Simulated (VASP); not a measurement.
# ZnGa2O4 (Fd-3m) in VASP: settings compared

One crystal, ZnGa2O4, is run at these levels: PBE, LDA, r2SCAN; tasks: band structure.

Program: VASP 6.6.1. These are calculated values, not measurements. Logs are shortened: lines on timing, memory, paths and dates and some standing lists are left out, and cuts for length are marked.

### Step 1. Starting point

The structure is cubic, space group Fd-3m (No. 227). The conventional cell has a = 8.349 Å, b = 8.349 Å, c = 8.349 Å, α = 90.00°, β = 90.00°, γ = 90.00°. Around Zn (site symmetry -43m) lie 4 O at 1.97 Å. Ga (site symmetry -3m) has 6 O at 2.00 Å as nearest neighbours. Around O (site symmetry 3m) lie 1 Zn at 1.97 Å and 3 Ga at 2.00 Å.

The cell is a database's computed one.

### Step 2. Band structure, PBE

File INCAR:

```
SYSTEM = ZnGa2O4
PREC = Accurate ; ENCUT = 520
EDIFF = 1E-6 ; ISMEAR = 0
SIGMA = 0.03 ; LREAL = .False.
LASPH = .True. ; NELM = 80
ALGO = Normal ; ISIF = 2
LWAVE = .False. ; LCHARG = .False.
GGA = PE ; KPAR = 4
```

File KPOINTS:

```
Automatic mesh
0
Gamma
  6 6 6
  0 0 0
```

File POSCAR:

```
ZnGa2O4                                 
1.0
    0.0000000000      4.1746942910      4.1746942910
    4.1746942910      0.0000000000      4.1746942910
    4.1746942910      4.1746942910      0.0000000000
  Zn              Ga              O             
     2     4     8
Direct
     0.5000000000000000    0.5000000000000000    0.5000000000000000
     0.7500000000000000    0.7500000000000000    0.7500000000000000
     0.1250000000000000    0.1250000000000000    0.6250000000000000
     0.1250000000000000    0.6250000000000000    0.1250000000000000
     0.6250000000000000    0.1250000000000000    0.1250000000000000
     0.1250000000000000    0.1250000000000000    0.1250000000000000
     0.8863900171037287    0.3408299486888069    0.8863900171037287
     0.3636099828962713    0.3636099828962713    0.9091700513111931
     0.3636099828962713    0.3636099828962713    0.3636099828962713
     0.9091700513111931    0.3636099828962713    0.3636099828962713
     0.8863900171037287    0.8863900171037287    0.8863900171037287
     0.3408299486888069    0.8863900171037287    0.8863900171037287
     0.3636099828962713    0.9091700513111931    0.3636099828962713
     0.8863900171037287    0.8863900171037287    0.3408299486888069
```

File KPOINTS_OPT:

```
explicit points
202
Reciprocal
 0.0000000000  0.0000000000  0.0000000000 1
 0.0555555556  0.0000000000  0.0555555556 1
 0.1111111111  0.0000000000  0.1111111111 1
 0.1666666667  0.0000000000  0.1666666667 1
 0.2222222222  0.0000000000  0.2222222222 1
 0.2777777778  0.0000000000  0.2777777778 1
[... 194 lines left out ...]
 0.4835701700  0.0164298300  0.5000000000 1
 0.5164298300 -0.0164298300  0.5000000000 1
```

Potentials or basis: VASP PAW PBE potentials, release 64 (Zn, Ga_d, O).

Launch:

```sh
cat potpaw_PBE.64/Zn/POTCAR potpaw_PBE.64/Ga_d/POTCAR potpaw_PBE.64/O/POTCAR > POTCAR
mpirun -np 4 vasp_std > vasp.out
```

OUTCAR:

```text
SYSTEM = ZnGa2O4
   PREC = Accurate
   ENCUT = 520
   EDIFF = 1E-6
   ISMEAR = 0
   LREAL = .False.
   LASPH = .True.
   NELM = 80
   ISIF = 2
   GGA = PE

 ion  position               nearest neighbor table
   1  0.500  0.500  0.500-   9 1.97   8 1.97  10 1.97  13 1.97
   2  0.750  0.750  0.750-  11 1.97  14 1.97  12 1.97   7 1.97
   3  0.125  0.125  0.625-   7 2.00  10 2.00  12 2.00  13 2.00   9 2.00  11 2.00
   4  0.125  0.625  0.125-   8 2.00  10 2.00  12 2.00  14 2.00   9 2.00  11 2.00
   5  0.625  0.125  0.125-   7 2.00   8 2.00  13 2.00  14 2.00   9 2.00  11 2.00
   6  0.125  0.125  0.125-   7 2.00   8 2.00  10 2.00  12 2.00  13 2.00  14 2.00
   7  0.886  0.341  0.886-   2 1.97   3 2.00   5 2.00   6 2.00
   8  0.364  0.364  0.909-   1 1.97   4 2.00   5 2.00   6 2.00
   9  0.364  0.364  0.364-   1 1.97   3 2.00   4 2.00   5 2.00
  10  0.909  0.364  0.364-   1 1.97   3 2.00   4 2.00   6 2.00
  11  0.886  0.886  0.886-   2 1.97   3 2.00   4 2.00   5 2.00
  12  0.341  0.886  0.886-   2 1.97   3 2.00   4 2.00   6 2.00
  13  0.364  0.909  0.364-   1 1.97   3 2.00   5 2.00   6 2.00
  14  0.886  0.886  0.341-   2 1.97   4 2.00   5 2.00   6 2.00

  LATTYP: Found a face centered cubic cell.
 ALAT       =     8.3493885820

  Lattice vectors:

 A1 = (   0.0000000000,   4.1746942910,   4.1746942910)
 A2 = (   4.1746942910,   0.0000000000,   4.1746942910)
 A3 = (   4.1746942910,   4.1746942910,   0.0000000000)

Analysis of symmetry for initial positions (statically):
=====================================================================
 Subroutine PRICEL returns:
 Original cell was already a primitive cell.

 Routine SETGRP: Setting up the symmetry group for a
 face centered cubic supercell.

 Subroutine GETGRP returns: Found 48 space group operations
 (whereof 24 operations were pure point group operations)
 out of a pool of 48 trial point group operations.

The static configuration has the point symmetry T_d .
 The point group associated with its full space group is O_h .

Analysis of symmetry for dynamics (positions and initial velocities):
=====================================================================
 Subroutine PRICEL returns:
 Original cell was already a primitive cell.

 Routine SETGRP: Setting up the symmetry group for a
 face centered cubic supercell.

 Subroutine GETGRP returns: Found 48 space group operations
 (whereof 24 operations were pure point group operations)
 out of a pool of 48 trial point group operations.

[... 132 lines left out ...]
   EFERMI_NEDOS =   21; number of points for ismear=-14 and -15
   IALGO  =     38    algorithm
   IMIX   =      4    mixing-type and parameters
     AMIX     =   0.40;   BMIX     =  1.00
     AMIX_MAG =   1.60;   BMIX_MAG =  1.00
  volume/ion in A,a.u.               =      10.39        70.14
  Fermi-wavevector in a.u.,A,eV,Ry     =   1.552080  2.933006 32.775778  2.408952
  Thomas-Fermi vector in A             =   2.656507
   LORBIT       =      0    0 simple, 1 ext, 2 COOP (PROOUT), +10 PAW based schemes
   GGA     = PE    functional components
   LHFCALC =     F    Hartree Fock is set to
   AEXX    =    0.0000 exact exchange contribution
   IVDW    =     0    specifies the selected vdW correction
   LEPSILON=     F    determine dielectric tensor
   LRPA    =     F    only Hartree local field effects (RPA)
 non-spin polarized calculation
 Gauss-broadening in eV      SIGMA  =   0.03
  energy-cutoff  :      520.00
  volume of cell :      145.51
 maximum number of plane-waves:      3944
 NGX is ok and might be reduce to    48
   NGX = 21   NGY = 21   NGZ = 21

 number of electron     123.9999985 magnetization

 Free energy of the ion-electron system (eV)
  ---------------------------------------------------
  ext. energy  EPLUGINS =         0.00000000
  ---------------------------------------------------
  free energy    TOTEN  =       -78.03251075 eV

  energy without entropy =      -78.03251075  energy(sigma->0) =      -78.03251075

 E-fermi :   3.3307     XC(G=0): -11.6919

 val. band max:        3.1144604408   @ k =  -0.3333   0.1667   0.0000
 cond. band min:       5.6906244843   @ k =   0.0000   0.0000   0.0000
 fundamental gap:      2.5761640436
 Fermi energy:         3.3306631906

 k-point     1 :       0.0000    0.0000    0.0000
  band No.  band energies     occupation
      1     -15.5845      2.00000
      2     -14.1157      2.00000
      3     -13.9449      2.00000
      4     -13.9449      2.00000
      5     -13.9449      2.00000
      6     -13.7162      2.00000
[... 1221 lines left out ...]
     73      14.2500      0.00000
     74      14.2729      0.00000

------------------------ aborting loop because EDIFF is reached ----------------------------------------

  FORCE on cell =-STRESS in cart. coord.  units (eV):
  Direction    XX          YY          ZZ          XY          YZ          ZX
  --------------------------------------------------------------------------------------
  -------------------------------------------------------------------------------------
  Total        6.9281334      6.9281334      6.9281334      0.0000000      0.0000000     -0.0000000
  in kB       76.2821271     76.2821271     76.2821271      0.0000000      0.0000000     -0.0000000
  external PRESSURE =      76.2821271 kB  Pullay stress =       0.0000000 kB

 VOLUME and BASIS-vectors are now :
 -----------------------------------------------------------------------------
  energy-cutoff  :      520.00
  volume of cell :      145.51
      direct lattice vectors                 reciprocal lattice vectors
     0.000000000  4.174694291  4.174694291    -0.119769249  0.119769249  0.119769249
     4.174694291  0.000000000  4.174694291     0.119769249 -0.119769249  0.119769249
     4.174694291  4.174694291  0.000000000     0.119769249  0.119769249 -0.119769249

 POSITION                                       TOTAL-FORCE (eV/Angst)
 -----------------------------------------------------------------------------------
      4.17469      4.17469      4.17469         0.000000      0.000000      0.000000
      6.26204      6.26204      6.26204         0.000000      0.000000      0.000000
      3.13102      3.13102      1.04367         0.000000      0.000000      0.000000
      3.13102      1.04367      3.13102         0.000000      0.000000      0.000000
      1.04367      3.13102      3.13102         0.000000      0.000000      0.000000
      1.04367      1.04367      1.04367         0.000000      0.000000      0.000000
      5.12327      7.40081      5.12327         0.058557     -0.058557      0.058557
      5.31347      5.31347      3.03592        -0.058557     -0.058557      0.058557
      3.03592      3.03592      3.03592         0.058557      0.058557      0.058557
      3.03592      5.31347      5.31347         0.058557     -0.058557     -0.058557
      7.40081      7.40081      7.40081        -0.058557     -0.058557     -0.058557
      7.40081      5.12327      5.12327        -0.058557      0.058557      0.058557
      5.31347      3.03592      5.31347        -0.058557      0.058557     -0.058557
      5.12327      5.12327      7.40081         0.058557      0.058557     -0.058557
 -----------------------------------------------------------------------------------
    total drift:                                0.000000      0.000000      0.000000

  FREE ENERGIE OF THE ION-ELECTRON SYSTEM (eV)
  ---------------------------------------------------
  free  energy   TOTEN  =       -78.0325107520 eV

  energy  without entropy=      -78.0325107520  energy(sigma->0) =      -78.03251075
```

OSZICAR:

```text
N       E                     dE             d eps       ncg     rms          rms(c)
DAV:   1     0.188537319563E+04    0.18854E+04   -0.54020E+04  2650   0.299E+03
DAV:   2     0.384847911175E+03   -0.15005E+04   -0.14141E+04  2368   0.873E+02
DAV:   3    -0.435507357348E+02   -0.42840E+03   -0.41423E+03  2670   0.302E+02
DAV:   4    -0.878045343530E+02   -0.44254E+02   -0.43577E+02  2830   0.103E+02
DAV:   5    -0.898468864854E+02   -0.20424E+01   -0.20340E+01  3288   0.228E+01    0.219E+01
DAV:   6    -0.773527183868E+02    0.12494E+02   -0.39363E+01  4200   0.688E+01    0.888E+00
DAV:   7    -0.781410037705E+02   -0.78829E+00   -0.11468E+01  2672   0.149E+01    0.692E+00
DAV:   8    -0.781238649530E+02    0.17139E-01   -0.16519E+00  3760   0.100E+01    0.204E+00
DAV:   9    -0.780243297578E+02    0.99535E-01   -0.40580E-01  3904   0.821E+00    0.325E-01
DAV:  10    -0.780320033614E+02   -0.76736E-02   -0.96879E-02  2808   0.191E+00    0.280E-01
[... 126 further cycles ...]
DAV:   1     0.315081811839E+05   -0.17313E+05     1658
DAV:   2     0.169438733680E+05   -0.14564E+05     1480
DAV:   3     0.129684167259E+05   -0.39755E+04     1696
DAV:   4     0.125929682843E+05   -0.37545E+03     1766
DAV:   5     0.125762165833E+05   -0.16752E+02     2072
DAV:   6     0.125758257467E+05   -0.39084E+00     1840
DAV:   7     0.125758163554E+05   -0.93913E-02     2272
DAV:   8     0.125758162507E+05   -0.10471E-03     1840
DAV:   9     0.125758162481E+05   -0.25156E-05     1400
DAV:  10     0.125758162479E+05   -0.22682E-06     1192
```

stdout:

```text
POSCAR found type information on POSCAR ZnGaO
 POSCAR found :  3 types and      14 ions
 scaLAPACK will be used
 LDA part: xc-table for (Slater+PW92), standard interpolation
 POSCAR, INCAR and KPOINTS ok, starting setup
 FFT: planning ... GRIDC
 FFT: planning ... GRID_SOFT
 FFT: planning ... GRID
 WAVECAR not read
 entering main loop
 Start KPOINTS_OPT (optional k-point list driver)
k-point batch [1-16\202]
k-point batch [17-32\202]
k-point batch [33-48\202]
k-point batch [49-64\202]
k-point batch [65-80\202]
k-point batch [81-96\202]
k-point batch [97-112\202]
k-point batch [113-128\202]
k-point batch [129-144\202]
k-point batch [145-160\202]
k-point batch [161-176\202]
k-point batch [177-192\202]
k-point batch [193-202\202]
```

Run time: 8.1 min. Hardware: 4 MPI ranks of Intel Xeon Platinum 8488C (Sapphire Rapids), shared host; peak memory 0.46 GiB.

What came out:

```yaml
Free_energy: -78.0325 eV
Pressure: 7.6 GPa
Largest_force: 0.101 eV/Å
Band_gap_on_the_k_mesh: 2.58 eV, indirect (least direct gap 2.75 eV)
Band_gap_along_the_path: 2.56 eV, indirect (least direct gap 2.75 eV)
```

Forces on the atoms (eV/Å):
```
Zn   0.000  0.000  0.000
Zn   0.000  0.000  0.000
Ga   0.000  0.000  0.000
Ga   0.000  0.000  0.000
Ga   0.000  0.000  0.000
Ga   0.000  0.000  0.000
O    0.059 -0.059  0.059
O   -0.059 -0.059  0.059
O    0.059  0.059  0.059
O    0.059 -0.059 -0.059
O   -0.059 -0.059 -0.059
O   -0.059  0.059  0.059
O   -0.059  0.059 -0.059
O    0.059  0.059 -0.059
```

Levels at the corners of the path, in eV from the valence-band top:
```csv
point,band 59,band 60,band 61,band 62,band 63,band 64,band 65,band 66
Γ,-0.26,-0.19,-0.19,-0.19,2.56,6.07,6.07,6.07
X,-0.29,-0.29,-0.23,-0.23,6.10,6.10,7.79,7.79
X,-0.29,-0.29,-0.23,-0.23,6.10,6.10,7.79,7.79
W,-0.64,-0.64,-0.23,-0.23,6.68,6.68,6.71,6.71
W,-0.64,-0.64,-0.23,-0.23,6.68,6.68,6.71,6.71
K,-0.68,-0.58,-0.35,-0.05,6.37,6.39,6.55,7.68
K,-0.68,-0.58,-0.35,-0.05,6.37,6.39,6.55,7.68
Γ,-0.26,-0.19,-0.19,-0.19,2.56,6.07,6.07,6.07
Γ,-0.26,-0.19,-0.19,-0.19,2.56,6.07,6.07,6.07
L,-0.28,-0.28,-0.06,-0.06,5.35,5.58,7.21,7.55
L,-0.28,-0.28,-0.06,-0.06,5.35,5.58,7.21,7.55
U,-0.68,-0.58,-0.35,-0.05,6.37,6.39,6.55,7.68
U,-0.68,-0.58,-0.35,-0.05,6.37,6.39,6.55,7.68
W,-0.64,-0.64,-0.23,-0.23,6.68,6.68,6.71,6.71
W,-0.64,-0.64,-0.23,-0.23,6.68,6.68,6.71,6.71
L,-0.28,-0.28,-0.06,-0.06,5.35,5.58,7.21,7.55
L,-0.28,-0.28,-0.06,-0.06,5.35,5.58,7.21,7.55
K,-0.68,-0.58,-0.35,-0.05,6.37,6.39,6.55,7.68
U,-0.68,-0.58,-0.35,-0.05,6.37,6.39,6.55,7.68
X,-0.29,-0.29,-0.23,-0.23,6.10,6.10,7.79,7.79
```

PBE gaps usually lie below the measured ones, often by a third to a half.

[end of part 1 of 2]
